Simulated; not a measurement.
How the vibrations of AlNi change with volume

Level of theory: DFT PBE, scalar-relativistic, plane waves, PAW. Plane waves to 420 eV; Γ-centred k mesh 16×16×14; Fermi-Dirac smearing of 0.15 eV. No spin polarisation. Phonons by linear response, acoustic sum rule imposed.

Equilibrium structure at this level:
```
Al Ni
1.0
     2.04609   -2.04609    0.00000
     2.04609    2.04609    0.00000
     0.00000    0.00000    2.89542
Al Ni
1 1
Direct
  0.00000 0.00000 0.00000
  0.50000 0.50000 0.50000
```

In a metal, frequencies depend on the k mesh and the smearing, soft modes most. Spin polarisation was left out, and a magnetic state may lie lower.

Cells at 0.98 and 1.02 times the equilibrium volume were relaxed in shape and atoms as far as symmetry leaves them free; γ = −d ln ν / d ln V, modes matched by rank.

Question: Give the optical frequencies at Γ (cm⁻¹) at the three volumes and the mode Grüneisen parameters.

Answer:
| 0.98 V | V | 1.02 V | γ | degeneracy |
| --- | --- | --- | --- | --- |
| 300 | 288 | 277 | 2.03 | 2 |
| 300 | 289 | 277 | 2.03 | 1 |

Question: What pressures hold the two strained cells, and what bulk modulus follows?

Answer: 3.34 GPa at 0.98 V and -3.01 GPa at 1.02 V, so B = −dP/d ln V ≈ 159 GPa.

Time and hardware: 6 of the runs behind this took 5.1 to 26 s of wall time each (median 23 s), on one thread of AMD EPYC 9R45 (Zen 5) or Intel Xeon Platinum 8375C (Ice Lake). The hosts were shared, and the program was a development build.
